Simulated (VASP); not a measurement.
Input of a VASP 6.6.1 run:

Contents of INCAR:

```
PREC = Accurate ; ENCUT = 600
EDIFF = 1E-7 ; ISMEAR = -1
SIGMA = 0.05 ; LREAL = False
LASPH = True ; NELM = 60
ALGO = Normal ; ISIF = 3
LWAVE = False ; LCHARG = False
METAGGA = R2SCAN ; LMIXTAU = True
IBRION = 2 ; NSW = 60
EDIFFG = -0.01
```

Contents of KPOINTS:

```
Automatic mesh
0
Gamma
  10 10 10
```

File POSCAR:

```
CuPt
1.0
    1.3622969706      0.7865225227      4.2444549900
   -1.3622969706      0.7865225227      4.2444549900
    0.0000000000     -1.5730450454      4.2444549900
Pt Cu
1 1
Direct
    0.5000000000      0.5000000000      0.5000000000
    0.0000000000      0.0000000000      0.0000000000
```

Potentials or basis: VASP PAW PBE potentials, release 64 (Pt, Cu).

Run with:

```console
$ cat potpaw_PBE.64/Pt/POTCAR potpaw_PBE.64/Cu/POTCAR > POTCAR
$ mpirun -np 1 vasp_std > vasp.out
```

Question: Predict the relaxed volume.

Answer: 13.66 Å³/atom.

Question: What does it give for the relaxed cell?

Answer: a = 4.555 Å, b = 4.555 Å, c = 4.555 Å, α = 34.70°, β = 34.70°, γ = 34.70°.

The path:
```tsv
step	energy change (eV)	largest force (eV/Å)	pressure (GPa)	volume (Å³)
1	0.0000	0.0000	0.26	27.29
2	-0.0011	0.0000	-0.37	27.37
3	-0.0011	0.0000	-0.44	27.38
4	-0.0010	0.0000	0.64	27.25
5	-0.0012	0.0000	0.00	27.33
```

Caveat: the PAW data sets were made with another functional, which shifts forces and pressure a little. The run has no spin-orbit coupling, so splittings on Pt are missing.

Timing: the r2SCAN cell relaxation behind this (2 atoms in its input) needed 11 min on one MPI rank of Intel Xeon 6975P-C (Granite Rapids). The host was shared, so the time is rough.
